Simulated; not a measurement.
**Co3W: which magnetic state is lowest?**

The calculation used an electronic-structure code, DFT r2SCAN, scalar-relativistic, plane waves, PAW.

```
CELL_PARAMETERS angstrom
3.56687 0.00000 0.00000
0.00000 3.56687 0.00000
0.00000 0.00000 3.56687
ATOMIC_POSITIONS crystal
Co 0.50000 0.50000 0.00000
Co 0.50000 0.00000 0.50000
Co 0.00000 0.50000 0.50000
W 0.00000 0.00000 0.00000
```

The plane-wave cutoff is 500 eV and the Γ-centred k-mesh is 12×12×12. The occupation rule is Gaussian smearing, 0.1 eV and the list of starting moments (μB, in atom order) is 3 3 3 0. The check for lower electronic states after the SCF is off.

Each order was relaxed in cell and atoms. Signs run over the atoms with starting moments. r2SCAN tends to overstate moments in metals, so a weak moment here may be absent in the real material. Site moments are spin moments in atom-centred spheres that scale with the neighbour distance. The states are those that the runs reached from these starts; a lower one can exist.

**Question.** Starts tried: no spin; ferromagnetic; ferrimagnetic in the cell, signs ++-. Which state comes out lowest, and what are the moments?

**Answer.** The lowest state is ferrimagnetic, reached from the start “ferromagnetic” and the start “ferrimagnetic in the cell, signs ++-”, with site moments (μB) Co +0.48 (×3), W -0.18.

| start | ends | energy above lowest (meV/atom) | site moments (μB) | gap on mesh (eV) | volume (Å³/atom) |
| --- | --- | --- | --- | --- | --- |
| no spin | non-magnetic | 25.7 | none over 0.05 | metal | 11.26 |
| ferromagnetic | ferrimagnetic | 0.00 | Co +0.48 (×3), W -0.18 | metal | 11.32 |
| ferrimagnetic in the cell, signs ++- | ferrimagnetic | 0.00 | Co +0.48 (×3), W -0.18 | metal | 11.32 |

Cost: 3 runs of about 11 core-minutes in all, on Oxide Virtual Turin-like Processor (Zen 5) (shared hosts).